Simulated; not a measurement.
Na3OCl (started from an entry of an open crystallographic database) was relaxed with 4 functionals in a plane-wave code, cell and atoms free, the symmetry of the start kept (meshes: PBE 6×6×6, r2SCAN 6×6×6, PBEsol 6×6×6, LDA 6×6×6). Calculated for a static, non-magnetic cell.

The LDA result:
Space group Pm-3m (No. 221). a = 4.379 Å, b = 4.379 Å, c = 4.379 Å, α = 90.00°, β = 90.00°, γ = 90.00°

| atom | site | symmetry | x | y | z |
| --- | --- | --- | --- | --- | --- |
| Na | 3d | 4/mm.m | 0.5000 | 0.0000 | 0.0000 |
| Cl | 1b | m-3m | 0.5000 | 0.5000 | 0.5000 |
| O | 1a | m-3m | 0.0000 | 0.0000 | 0.0000 |

Space group Pm-3m (No. 221), cubic; a = 4.379 Å in the conventional setting, 16.80 Å³ an atom. Na is surrounded by 2 O at 2.19 Å and 4 Cl at 3.10 Å; Cl is surrounded by 12 Na at 3.10 Å; O is surrounded by 6 Na at 2.19 Å.

**Question.** Order the functionals by the relaxed volume, smallest first.
A. r2SCAN
B. PBE
C. PBEsol
D. LDA

**Answer.** D (16.80 Å³/atom), A (17.82 Å³/atom), C (17.94 Å³/atom), B (18.66 Å³/atom).

**Question.** What lattice does PBEsol give?

**Answer.** a = 4.476 Å; the volume differs by +6.8 % from LDA's. Around Na lie 2 O at 2.24 Å and 4 Cl at 3.17 Å; around Cl lie 12 Na at 3.17 Å; around O lie 6 Na at 2.24 Å.

**Question.** How does the cell change with r2SCAN?

**Answer.** a = 4.466 Å; the volume differs by +6.1 % from LDA's. Na is surrounded by 2 O at 2.23 Å and 4 Cl at 3.16 Å; Cl is surrounded by 12 Na at 3.16 Å; O is surrounded by 6 Na at 2.23 Å.

**Question.** Held at the r2SCAN cell, what mean stress do LDA and PBE find, and does its sign point to their own minimum?

**Answer.** Yes. LDA -2.14 GPa, and its relaxed volume is -5.7 % from r2SCAN's; PBE +1.65 GPa, and its relaxed volume is +4.7 % from r2SCAN's. Compression counts positive, so a positive stress asks for a larger cell.

Wall time of the runs with 5 atoms in the input: LDA single point, 2.3 s; PBE band structure, 2.9 s; PBEsol relaxation, 6.7 s; LDA relaxation, 8.4 s; PBE relaxation, 8.6 s; r2SCAN relaxation, 16 s. They ran on 2 threads of AMD EPYC 7R13 (Zen 3). Launch command: `dft run input.yaml --threads 2 --pin off --max-ram 29491MiB --backend cpu --events-out ev --progress --plain --runs-dir out`. Each time covers all that its run computed. The hosts were shared, and the program was a development build.
